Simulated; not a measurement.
**Response of RbH to small distortions**

```yaml
crystal:
  lattice:
    - [0.00000, 3.01850, 3.01850]
    - [3.01850, 0.00000, 3.01850]
    - [3.01850, 3.01850, 0.00000]
  atoms:
    - { symbol: Rb, position: [0.00000, 0.00000, 0.00000] }
    - { symbol: H, position: [0.50000, 0.50000, 0.50000] }
```

Atom numbers follow the list: Rb1, H2.

The cell is COD entry 9008709, as deposited and not checked against the literature; nothing was relaxed.

Computed with DFT, PBEsol, all-electron LAPW, scalar-relativistic.

Numerical set-up: a Γ-centred 9×9×9 k mesh, Fermi–Dirac smearing of 0.01 eV, basis error target 1 meV/atom, no spin polarisation.

The unchanged cell is at -0.62 GPa.

Semilocal functionals give too small gaps.

x, y and z are the Cartesian axes of the cell as listed; fractional coordinates follow a strain, and an engineering shear is twice the off-diagonal strain component.

Problem. One change gave: energy change under 1 meV/atom; stress change (xx, yy, zz, yz, xz, xy) 0.00, 0.00, 0.00, 0.15, 0.15, 0.15 GPa, compression positive; gap on the k mesh 2.92 → 2.86 eV. Which change was it?
A. equal xy, yz and zx engineering shear strains of +2 %
B. equal xy, yz and zx engineering shear strains of +1 %
C. equal xy, yz and zx engineering shear strains of -1 %
D. equal xy, yz and zx engineering shear strains of -2 %

Solution. D. For equal xy, yz and zx engineering shear strains of -1 %: energy change under 1 meV/atom; stress change (xx, yy, zz, yz, xz, xy) 0.00, 0.00, 0.00, 0.08, 0.08, 0.08 GPa, compression positive; gap on the k mesh 2.92 → 2.89 eV. For equal xy, yz and zx engineering shear strains of +1 %: energy change under 1 meV/atom; stress change (xx, yy, zz, yz, xz, xy) 0.00, 0.00, 0.00, -0.08, -0.08, -0.08 GPa, compression positive; gap on the k mesh 2.92 → 2.88 eV. For equal xy, yz and zx engineering shear strains of +2 %: energy change under 1 meV/atom; stress change (xx, yy, zz, yz, xz, xy) 0.00, 0.00, 0.00, -0.16, -0.16, -0.16 GPa, compression positive; gap on the k mesh 2.92 → 2.84 eV.

Time and hardware: 5 timed runs behind this (inputs of 2 atoms) took 4.5 to 7.3 s of wall time each (median 5.2 s), on one thread of Arm Neoverse V1 or Intel Xeon Platinum 8488C (Sapphire Rapids). Launch command: `dft run input.yaml --threads 1 --pin off --max-ram 3072MiB --backend cpu --events-out ev --progress --plain --runs-dir out`. The hosts were shared with other jobs. The program was a development build.
